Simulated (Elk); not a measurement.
## SnTe: equation of state with PBEsol

The system is SnTe.

```
CELL_PARAMETERS angstrom
0.00000 3.15085 3.15085
3.15085 0.00000 3.15085
3.15085 3.15085 0.00000
ATOMIC_POSITIONS crystal
Te 0.50000 0.50000 0.50000
Sn 0.00000 0.00000 0.00000
```

```yaml
Program: Elk 11.2.3 (patched build)
Task: equation of state
Functional: PBEsol
Potentials_or_basis: APW+lo converged
rgkmax: 10
k_mesh: 7 × 7 × 7
Occupations: fermi-dirac, width 0.05 eV
Spin: no spin polarisation
```

```
Equilibrium volume                      : 31.03 Å³/atom
Bulk modulus                            : 47 GPa
Pressure derivative of the bulk modulus : 4.6
```

Energy against volume, from the lowest point:
```tsv
volume (Å³/atom)	energy (meV/atom)
29.404	13.59
30.030	4.76
30.656	0.46
31.281	0.00
31.907	3.20
32.532	9.48
33.158	18.63
```

All runs of the series together: 4.5 min on 2 threads of Arm Neoverse V1 (shared host).

Caveat: this odd mesh misses L, where the gap lies, so gap, dielectric constants and Born charges aren't listed. Spin-orbit coupling is left out, which matters for the levels of Te.
